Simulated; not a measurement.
Wanted: the native input for a run.

- Task: relaxation of cell and atoms
- Functional: exchange-only PBE
- Potentials or basis: built-in PAW
- Cutoff: 420 eV (not typed: the program's choice for these potentials)
- k mesh: 9 × 9 × 2
- Occupations: fermi-dirac, width 0.05 eV
- Spin: no spin polarisation

Crystal: MoSe2.

```
Mo Se
1.0
     3.28800    0.00000    0.00000
    -1.64400    2.84749    0.00000
     0.00000    0.00000   12.90000
Mo Se
2 4
Cartesian
  1.6440 0.9492 9.6750
  0.0000 1.8983 3.2250
  1.6440 0.9492 4.8375
  0.0000 1.8983 11.2875
  1.6440 0.9492 1.6125
  0.0000 1.8983 8.0625
```

The input as run:

input.yaml

```yaml
crystal:
  lattice:
    - [3.288, 0.0, 0.0]
    - [-1.644, 2.8474915276, 0.0]
    - [0.0, 0.0, 12.9]
  atoms:
    - { symbol: Mo, position: [0.6666666667, 0.3333333333, 0.75] }
    - { symbol: Mo, position: [0.3333333333, 0.6666666667, 0.25] }
    - { symbol: Se, position: [0.6666666667, 0.3333333333, 0.375] }
    - { symbol: Se, position: [0.3333333333, 0.6666666667, 0.875] }
    - { symbol: Se, position: [0.6666666667, 0.3333333333, 0.125] }
    - { symbol: Se, position: [0.3333333333, 0.6666666667, 0.625] }
hamiltonian:
  xc: { exchange: pbe, correlation: none }
  pseudopotentials: { kind: paw }
kpoints:
  mp_grid: { grid: [9, 9, 2] }
scf:
  occupations: { method: fermi_dirac, width: 0.05 }
output:
  forces: true
  stress: true
  write_density: true
  write_potential: true
  elf: true
  volumetric_format: npy
relax:
  f_tol: 0.01
  max_steps: 40
  cell: { stress_tol: 0.05 }
```

Potentials or basis: built-in PAW.

Run with:

```sh
$ dft run input.yaml --threads 2 --pin off --max-ram 5120MiB --backend cpu --events-out ev --progress --plain --runs-dir out
```

Results of the run:

```
Relaxed volume                         : 32.94 Å³/atom
Relaxed cell                           : a = 3.521 Å, b = 3.521 Å, c = 18.404 Å, α = 90.00°, β = 90.00°, γ = 120.00°
Space group after relaxing (to 0.05 Å) : P6_3/mmc (No. 194)
Energy gained by relaxing              : 318.7 meV/atom
Ionic steps                            : 20
Pressure after relaxing                : 0.0 GPa
Band gap on the k mesh                 : 0.95 eV, indirect (least direct gap 1.05 eV)
```

Caveat: the volume moved by over 15 %; odd divisions of the mesh miss points on the zone boundary, where band edges often lie, so the gap on the mesh can be too wide; the plane-wave basis is chosen anew once the cell has moved, so the energies of steps on either side of that aren't comparable; the volume moved by +64 % from the deposited cell, more than functionals usually miss; the PAW data sets come from PBE, with cores solved anew for the run's functional, which leaves a small shift of forces and pressure.

It took 78 s on 2 threads of INTEL(R) XEON(R) PLATINUM 8581C CPU @ 2.10GHz (Emerald Rapids) (shared host), peak memory 0.68 GiB.
